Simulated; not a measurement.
# HoNi2B2C (I4/mmm): band structure with PBEsol

Aim: the band structure of HoNi2B2C with PBEsol.

Everything below comes from runs of the program. Logs are shortened: lines on timing, memory, paths and dates and some standing lists are left out, and cuts for length are marked.

### Step 1. The structure

Symmetry: I4/mmm, No. 139, tetragonal system. The conventional cell has a = 3.530 Å, b = 3.530 Å, c = 10.383 Å, α = 90.00°, β = 90.00°, γ = 90.00°. Around Ho (site symmetry 4/mmm) lie 4 C at 2.50 Å. Ni (site symmetry -4m2) is surrounded by 4 B at 2.08 Å. Around C (site symmetry 4/mmm) lie 2 B at 1.49 Å. B (site symmetry 4mm) has 1 C at 1.49 Å as nearest neighbours.

The cell is a database's computed one.

### Step 2. Band structure, PBEsol, collinear spin, ferromagnetic start

File input.yaml:

```yaml
crystal:
  lattice:
    - [-1.764932, 1.764932, 5.191468]
    - [1.764932, -1.764932, 5.191468]
    - [1.764932, 1.764932, -5.191468]
  atoms:
    - { symbol: Ho, position: [0.0, 0.0, 0.0], spin: 4.0 }
    - { symbol: Ni, position: [0.25, 0.75, 0.5], spin: 1.0 }
    - { symbol: Ni, position: [0.75, 0.25, 0.5], spin: 1.0 }
    - { symbol: C, position: [0.5, 0.5, 0.0] }
    - { symbol: B, position: [0.643519, 0.643519, 0.0] }
    - { symbol: B, position: [0.356481, 0.356481, 0.0] }
hamiltonian:
  xc: pbesol
  pseudopotentials: { kind: paw }
magnetization:
  spin_polarized: true
kpoints:
  mp_grid: { grid: [11, 11, 11] }
  band_path:
    path:
      - [[0.0, 0.0, 0.0], [-0.5, 0.5, 0.0], [-0.5, 0.5, -0.0577890555], [-0.2788945277, 0.2788945277, -0.2788945277], [0.0, 0.0, 0.0], [0.5, 0.5, -0.5], [0.2788945277, 0.7211054723, -0.7211054723], [0.0, 0.5, -0.5], [-0.25, 0.75, -0.25], [0.0577890555, 0.9422109445, -0.5], [0.5, 0.5, -0.5]]
      - [[-0.5, 0.5, 0.0], [-0.25, 0.75, -0.25]]
    npoints: 14
scf:
  occupations: { method: fermi_dirac, width: 0.05 }
  n_extra_bands: 15
output:
  forces: true
  stress: true
  eigenvalues: true
  fatbands: true
```

Potentials or basis: built-in PAW.

Launch:

```
$ dft run input.yaml --threads 2 --pin off --max-ram 5632MiB --backend cpu --events-out ev --progress --plain --runs-dir out
```

The program printed:

```text
Warning: RAYON_NUM_THREADS=2 ignored (pool sized by the plan → 2); use --threads N
basis.fft_grid_basis auto: the FFT boxes are laid along the combinations [[1, 0, 1], [0, 1, 1], [0, 0, 1]] of the cell's own vectors, 3.530, 3.530 and 5.760 Å long. The dense box has 24×24×40 points. Along the cell's own vectors, as sized, it would have 40×40×40, 2.78 times as many. Of the 16 symmetry operations that the crystal satisfies within crystal.symmetry.tolerance (time reversal apart; of a slab, those that keep its plane) the dense box along the cell's own vectors carries 16, and the one as laid loses 12 of those. basis.fft_grid_basis: typed keeps the cell's own vectors: state it where this run's energies or levels are differenced outside the engine with another run's, or held beside a run that keeps those vectors.
Ho: projections on atomic orbitals take those of the free atom [Kr 4d10] 4f11 5s2 5p6 5d0 6s2, of charge +0.00 (hamiltonian.pseudopotentials.projection_atoms); the dataset's partial waves leave at most 4.5e-4 of an orbital's norm unspanned inside its sphere
scf.n_extra_bands = 15 over 34 filled bands (N_el = 67.0): the run solves 49 bands
Engine: dft, aarch64-unknown-linux-gnu
Pseudopotentials: kind: paw
Pseudopotential: Ho, paw, valence charge 21, recommended cutoff 420 eV (normal), Ho.paw
Pseudopotential: Ni, paw, valence charge 18, recommended cutoff 420 eV (normal), Ni.paw
Pseudopotential: C, paw, valence charge 4, recommended cutoff 420 eV (normal), C.paw
Pseudopotential: B, paw, valence charge 3, recommended cutoff 420 eV (normal), B.paw
Functional definition: PBEsol
  exchange = pbesol_x
  correlation = pbesol_c
Crystal: 6 atoms, lattice volume = 64.685 Å³
Basis set: ecut = 420 eV, 1289 PW (Γ), FFT grids on a1+a3, a2+a3, a3, exchange–correlation on 48×48×80 points (8 copies of the dense FFT grid, shifted against one another)
Bands: 49, of which v1, the nominal top of the filled ones, is band 34 counted from 1 (33 counted from 0)
Symmetry: 16 space group operations
Space group: I4/mmm (ITA 139), of the structure as read, at distance tolerance 4.0e-5 Å
Magnetic group: BNS 139.531 (UNI 1191), of the structure as read, at distance tolerance 4.0e-5 Å
k-points: 126 of 1331
Non-local potential: Ho, projectors of the file, l = 0: 3, l = 1: 2, l = 2: 2, l = 3: 3
Non-local potential: Ni, projectors of the file, l = 0: 3, l = 1: 2, l = 2: 3, l = 3: 1
Non-local potential: C, projectors of the file, l = 0: 2, l = 1: 2, l = 2: 1
Non-local potential: B, projectors of the file, l = 0: 2, l = 1: 2, l = 2: 1
PAW form: soft (Blöchl's): semilocal exchange-correlation on the pseudo side does not see the compensation charge
PAW frozen core: Ho, regenerated for the run's functional, and the local potential with it (the file was generated under x = pbe(κ = 0.804, μ = 0.2195149727645171), c = pbe(β = 0.06672455060314922))
PAW frozen core: Ni, regenerated for the run's functional, and the local potential with it (the file was generated under x = pbe(κ = 0.804, μ = 0.2195149727645171), c = pbe(β = 0.06672455060314922))
PAW frozen core: C, regenerated for the run's functional, and the local potential with it (the file was generated under x = pbe(κ = 0.804, μ = 0.2195149727645171), c = pbe(β = 0.06672455060314922))
PAW frozen core: B, regenerated for the run's functional, and the local potential with it (the file was generated under x = pbe(κ = 0.804, μ = 0.2195149727645171), c = pbe(β = 0.06672455060314922))
PAW one-centre angular grid: Ho, 590 points (default); XC on 64 Gauss nodes
PAW one-centre angular grid: Ni, 590 points (default); XC on 64 Gauss nodes
PAW one-centre angular grid: C, 110 points (default); XC on 64 Gauss nodes
PAW one-centre angular grid: B, 110 points (default); XC on 64 Gauss nodes
Initial density: superposition of atomic densities (chi_scale 0.1, normalization cell, long waves kept (reshape's long-wave potential 0.03 eV rms))
Starting moments: Σ|m| = 6 μB on 3 of 6 sites
Initial wavefunctions: pseudopotential atomic-orbital guess
Functional: x = pbesol(κ = 0.804, μ = 0.12345679012345678), c = pbesol(β = 0.046)
SCF iter   1: F=—  HF=-23379.669811 eV  |F-HF|=—  |Δ(HF+E_count)|=         —  Δρ=1.57e-1 (↑1.57e-1 ↓4.55e-2)  dr2=2.21e1  dr2_m=2.77e0  M=3.631 μB ∫|m|=3.933 μB  β_m=0.30  ethr=3.10e-3  ⟨swp⟩=4.5  Hψ=48130  notcnv=0  defer=121
Mixer restart at iter 1: flushing history
preconditioner: auto → Kerker (q_TF=auto, 2.744 Å⁻¹)  [metal: Δε(μ)=0.000 eV  Ē_g=11.616 eV  σ=0.050 eV  W_gap=0.00  n_scr=24 (ndim 8)  ℏωp=32.3 eV  f_vac=0.000  D(μ)=20.42/eV (n_scr^D=456)]
spin=Collinear: Kerker preconditioning applied to the charge; magnetization (m = ρ↑ − ρ↓) channel mixes plain (no charge-response kernel on spin).
[... 72 lines left out ...]
SCF iter  35: F=-23372.936316 eV  HF=-23372.936317 eV  |F-HF|=7.02e-9  |Δ(HF+E_count)|=   6.23e-9  Δρ=3.25e-6 (↑2.92e-7 ↓3.25e-6)  dr2=6.62e-9  dr2_m=1.55e-9  M=3.591 μB ∫|m|=3.742 μB  ethr=6.69e-12  ⟨swp⟩=8.7  Hψ=162668  notcnv=0
SCF 2 converged in 35 iterations: F = -23372.936316 eV  dr2 = 6.62e-9
Symmetry: 2 space group operations
k-points: 666 of 1331
Initial density: read from a saved state, or passed on in memory by an earlier SCF of this step, an earlier step, the calling program or the single point that the run made first
Starting moments: Σ|m| = 6 μB on 3 of 6 sites; this step starts from the density that it was given
iter 1 solved again at ethr=1.49e-10 eV; its pass at ethr=1.49e-6 eV (dr2=1.83e-7 eV) is discarded
SCF iter   1: F=—  HF=-23372.936317 eV  |F-HF|=—  |Δ(HF+E_count)|=         —  Δρ=3.25e-6 (↑2.93e-7 ↓3.25e-6)  dr2=6.62e-9  dr2_m=1.55e-9  M=3.591 μB ∫|m|=3.742 μB  ethr=1.49e-10  ⟨swp⟩=2.2  Hψ=659615  notcnv=0
preconditioner: auto → Kerker (q_TF=auto, 2.744 Å⁻¹)  [metal: Δε(μ)=0.001 eV  Ē_g=11.600 eV  σ=0.050 eV  W_gap=0.00  n_scr=24 (ndim 8)  ℏωp=32.3 eV  f_vac=0.000  D(μ)=5.65/eV (n_scr^D=62)]
spin=Collinear: Kerker preconditioning applied to the charge; magnetization (m = ρ↑ − ρ↓) channel mixes plain (no charge-response kernel on spin).
SCF iter   2: F=—  HF=-23372.936317 eV  |F-HF|=—  |Δ(HF+E_count)|=   2.19e-7  Δρ=9.34e-5 (↑1.95e-5 ↓9.34e-5)  dr2=7.35e-6  dr2_m=1.12e-6  M=3.592 μB ∫|m|=3.742 μB  β_m=0.30  ethr=9.88e-12  ⟨swp⟩=5.0  Hψ=152214  notcnv=0
SCF iter   3: F=—  HF=-23372.936321 eV  |F-HF|=—  |Δ(HF+E_count)|=   4.16e-6  Δρ=4.13e-4 (↑1.03e-4 ↓4.13e-4)  dr2=1.40e-4  dr2_m=2.18e-5  M=3.589 μB ∫|m|=3.738 μB  β_m=0.18  ethr=9.88e-12  ⟨swp⟩=4.0  Hψ=168303  notcnv=0  recentre
SCF iter   4: F=-23372.936316 eV  HF=-23372.936317 eV  |F-HF|=5.81e-8  |Δ(HF+E_count)|=   4.38e-6  Δρ=6.55e-6 (↑1.44e-6 ↓6.55e-6)  dr2=6.28e-8  dr2_m=4.74e-9  M=3.591 μB ∫|m|=3.742 μB  ethr=9.88e-12  ⟨swp⟩=2.0  Hψ=252919  notcnv=0
SCF 3 converged in 4 iterations: F = -23372.936316 eV  dr2 = 6.28e-8
NSCF: frozen V_eff on 156 k-points
SCF converged after 35 iterations
Magnetization: 3.5911 μB (35.2955 up, 31.7045 down)
Absolute magnetization: 3.7458 μB (∫|ρ↑−ρ↓|, with the PAW one-centre terms)
Spin contamination: 0.1375 ħ² per cell (⟨S²⟩ above its minimum at these occupations)
Per-site moments (μB) at R_I (Å): [(3.6261343042896543, 1.029596193064837), (-0.002643964904868793, 0.8590805514453219), (-0.002643964904868828, 0.8590805514453219), (-0.004320556482191257, 0.6146862941109), (-0.0038471072317051566, 0.6146862941109), (-0.0038471072317052056, 0.6146862941109)]
Free energy (F): -23372.936316 eV
Harris-Foulkes:  -23372.936317 eV  (|F-HF|=7.02e-9)
Internal energy: -23372.891449 eV  (E = F + TS)
E sigma→0 (E₀):  -23372.913883 eV
Entropy (-TS):   -0.044867 eV (-7.478 meV/atom)
Fermi energy:    15.445314 eV
--- Per-component energies (eV) ---
  E_band       = -525.490366
  E_kinetic    = 1129.950998
  E_local      = -11878.705401  (includes V_loc(G=0)·N_el)
  E_nonlocal   = 1942.381370
  E_hartree    = 5062.439363
  E_xc         = -478.345939
  E_vxc        = -582.890970  (∫ρ·V_xc dr)
  E_paw        = -10322.851880  (= ΣΔE_a)
  E_vpaw       = -1261.100979  (= ΣTr[D̂ρ^β])
  E_aug_tail   = 0.000901  (compensation charges beyond the density's cutoff)
  E_ewald      = -8829.097054
  E_core_change = 1.336191  (= ΣΔE_core)
  E_smearing   = -0.044867  (= −TS)
  E_closure    = -0.000000  (closes the sum)
  Σ components = -23372.936316   (vs F -23372.936316, Δ=0.00e0)
--- Forces (eV/Å), atoms counted from 1 ---
  atom   1  Ho    -0.00000000     0.00000000    -0.00000000
  atom   2  Ni    -0.00000000     0.00927759     0.01935360
  atom   3  Ni     0.00000000    -0.00927759    -0.01935360
  atom   4  C     -0.00000000     0.00000000    -0.00000000
  atom   5  B     -0.00000000    -0.02568372     0.18781635
  atom   6  B      0.00000000     0.02568372    -0.18781635
  max |Σ_I F_I| component: 1.54e-29 eV/Å
--- Stress (GPa, compression-positive) ---
       -5.384838      -0.000000       0.000000
       -0.000000      -5.646164      -0.121254
        0.000000      -0.121258      -3.886933
  P = ⅓ Tr σ = -4.9726 GPa (-49.726 kbar)
--- Band table (eV; the first three rows and the last of 732) ---
  k-point 0 ↑: bands = ["-87.8719", "-87.8496", "-48.4955", "-48.4928", "-48.3912", "-48.3884", "-48.3331", "-48.3105", "-32.3834", "-7.3743", "-7.2299", "-7.2171", "1.9156", "6.6817", "6.8796", "10.2339", "11.1486", "11.1758", "11.8373", "12.1613", "12.2371", "12.2437", "12.4667", "12.8232", "12.8376", "13.1638", "13.1765", "13.1838", "13.1839", "13.7853", "14.2962", "14.7995", "14.8275", "14.8290", "14.8669", "14.9221", "15.3926", "15.9289", "19.9955", "20.2581", "20.5906", "22.0257", "22.0955", "22.1006", "22.4454", "22.4475", "22.7014", "25.3004", "27.2330"]
  k-point 1 ↑: bands = ["-87.8710", "-87.8505", "-48.4954", "-48.4850", "-48.3993", "-48.3888", "-48.3322", "-48.3113", "-32.3803", "-7.3652", "-7.2727", "-7.2518", "2.1024", "6.8472", "6.8591", "10.3135", "10.8738", "11.1780", "11.9209", "12.1462", "12.2275", "12.2386", "12.4426", "12.7276", "12.9059", "13.0198", "13.1007", "13.1738", "13.2356", "13.7288", "14.1595", "14.2668", "14.2734", "14.3468", "14.6606", "15.3126", "16.0806", "16.3894", "20.0693", "20.4617", "20.9913", "21.4666", "22.0411", "22.1233", "22.4658", "23.1836", "23.3507", "25.1897", "26.7982"]
  k-point 2 ↑: bands = ["-87.8686", "-87.8528", "-48.4980", "-48.4609", "-48.4242", "-48.3869", "-48.3297", "-48.3137", "-32.3721", "-7.3836", "-7.3422", "-7.3303", "2.5288", "6.8367", "7.2859", "10.3157", "10.5444", "11.2278", "11.9018", "12.0740", "12.1972", "12.2395", "12.3438", "12.4232", "12.7361", "12.9724", "13.0902", "13.1135", "13.2071", "13.5874", "13.6616", "13.8834", "13.9137", "14.0710", "14.3933", "15.4802", "16.1088", "17.9998", "19.9443", "20.4696", "20.7274", "21.3428", "21.6912", "21.8952", "23.4985", "23.9826", "24.8330", "24.9291", "27.4287"]
  k-point 365 ↓: bands = ["-87.8637", "-87.8605", "-48.4544", "-48.4518", "-48.4396", "-48.4370", "-48.3221", "-48.3189", "-30.8113", "-6.7237", "-6.2361", "-6.0286", "3.4501", "6.2235", "8.8504", "9.1136", "10.4846", "10.9385", "11.7745", "12.0787", "12.8118", "12.8473", "13.0867", "13.1797", "13.3909", "13.4280", "13.5343", "13.8632", "14.9893", "15.0836", "15.1424", "15.4917", "15.6602", "15.9975", "16.0208", "16.7488", "17.2147", "18.4345", "19.6137", "20.2182", "21.0110", "21.1716", "22.1313", "22.8598", "24.3905", "25.9839", "26.4345", "26.9358", "27.1933"]
```

Wall time 13 min (2 threads of Arm Neoverse V1, shared host); peak memory 2.6 GiB.

Results:

```yaml
Free_energy: -23372.9363 eV
Pressure: -5.0 GPa
Band_gap_on_the_k_mesh: none (metal or under the smearing width)
Net_moment: 3.59 μB per cell
Absolute_moment: 3.75 μB per cell
Site_moments: Ho +3.63; Ni -0.00; C -0.00; B -0.00 μB
```

Levels at the corners of the path, in eV from the Fermi level:
Spin up:
| point | band 31 | band 32 | band 33 | band 34 | band 35 | band 36 | band 37 | band 38 | band 39 | band 40 |
| --- | --- | --- | --- | --- | --- | --- | --- | --- | --- | --- |
| Γ | -1.15 | -0.65 | -0.62 | -0.62 | -0.58 | -0.52 | -0.05 | 0.48 | 4.55 | 4.81 |
| X | -2.33 | -1.92 | -1.55 | -1.45 | -1.44 | -0.79 | 0.04 | 1.95 | 3.86 | 4.41 |
| Y | -2.32 | -1.80 | -1.72 | -1.45 | -1.17 | -0.79 | 0.20 | 1.95 | 3.20 | 4.98 |
| S | -2.05 | -2.03 | -1.98 | -1.83 | -1.49 | 1.16 | 1.28 | 3.09 | 4.46 | 4.54 |
| Γ | -1.15 | -0.65 | -0.62 | -0.62 | -0.58 | -0.52 | -0.05 | 0.48 | 4.55 | 4.81 |
| Z | -1.83 | -1.15 | -1.13 | -1.10 | -0.52 | 0.72 | 2.61 | 2.62 | 2.89 | 2.89 |
| S1 | -2.05 | -2.03 | -1.98 | -1.83 | -1.49 | 1.16 | 1.28 | 3.09 | 4.46 | 4.54 |
| N | -2.15 | -2.09 | -2.02 | -1.97 | -1.61 | 1.05 | 1.74 | 2.87 | 3.94 | 4.56 |
| P | -2.33 | -1.84 | -1.84 | -1.45 | -1.44 | -0.22 | -0.22 | 2.63 | 2.64 | 4.55 |
| Y1 | -2.32 | -1.80 | -1.72 | -1.45 | -1.17 | -0.79 | 0.20 | 1.95 | 3.20 | 4.98 |
| Z | -1.83 | -1.15 | -1.13 | -1.10 | -0.52 | 0.72 | 2.61 | 2.62 | 2.89 | 2.89 |
| X | -2.33 | -1.92 | -1.55 | -1.45 | -1.44 | -0.79 | 0.04 | 1.95 | 3.86 | 4.41 |
| P | -2.33 | -1.84 | -1.84 | -1.45 | -1.44 | -0.22 | -0.22 | 2.63 | 2.64 | 4.55 |
Spin down:
| point | band 28 | band 29 | band 30 | band 31 | band 32 | band 33 | band 34 | band 35 | band 36 | band 37 |
| --- | --- | --- | --- | --- | --- | --- | --- | --- | --- | --- |
| Γ | -0.60 | -0.52 | -0.31 | -0.31 | 0.02 | 0.16 | 0.26 | 0.32 | 0.72 | 0.83 |
| X | -1.46 | -1.08 | -0.46 | -0.38 | -0.28 | 0.01 | 0.06 | 0.56 | 0.57 | 0.60 |
| Y | -1.17 | -1.07 | -0.46 | -0.38 | -0.28 | 0.01 | 0.20 | 0.57 | 0.58 | 0.62 |
| S | -1.68 | -0.45 | -0.34 | -0.32 | 0.03 | 0.37 | 0.55 | 0.57 | 1.34 | 1.41 |
| Γ | -0.60 | -0.52 | -0.31 | -0.31 | 0.02 | 0.16 | 0.26 | 0.32 | 0.72 | 0.83 |
| Z | -0.52 | -0.46 | -0.33 | -0.17 | -0.02 | 0.50 | 0.58 | 0.69 | 0.91 | 2.77 |
| S1 | -1.68 | -0.45 | -0.34 | -0.32 | 0.03 | 0.37 | 0.55 | 0.57 | 1.34 | 1.41 |
| N | -1.58 | -0.52 | -0.43 | -0.32 | 0.01 | 0.53 | 0.54 | 0.58 | 1.20 | 1.83 |
| P | -1.46 | -0.61 | -0.52 | -0.38 | -0.20 | -0.10 | 0.05 | 0.56 | 0.57 | 0.60 |
| Y1 | -1.17 | -1.07 | -0.46 | -0.38 | -0.28 | 0.01 | 0.20 | 0.57 | 0.58 | 0.62 |
| Z | -0.52 | -0.46 | -0.33 | -0.17 | -0.02 | 0.50 | 0.58 | 0.69 | 0.91 | 2.77 |
| X | -1.46 | -1.08 | -0.46 | -0.38 | -0.28 | 0.01 | 0.06 | 0.56 | 0.57 | 0.60 |
| P | -1.46 | -0.61 | -0.52 | -0.38 | -0.20 | -0.10 | 0.05 | 0.56 | 0.57 | 0.60 |

Caveat: the magnetic or orbital state may not be the lowest; spin-orbit coupling is left out, which moves the levels of the heavy elements; without U or exact exchange the f levels are misplaced, which can close gaps and shift moments and volumes; the PAW data sets come from PBE, with cores solved anew for the run's functional, which leaves a small shift of forces and pressure. The state reached can hang on the start; a lower one may exist.
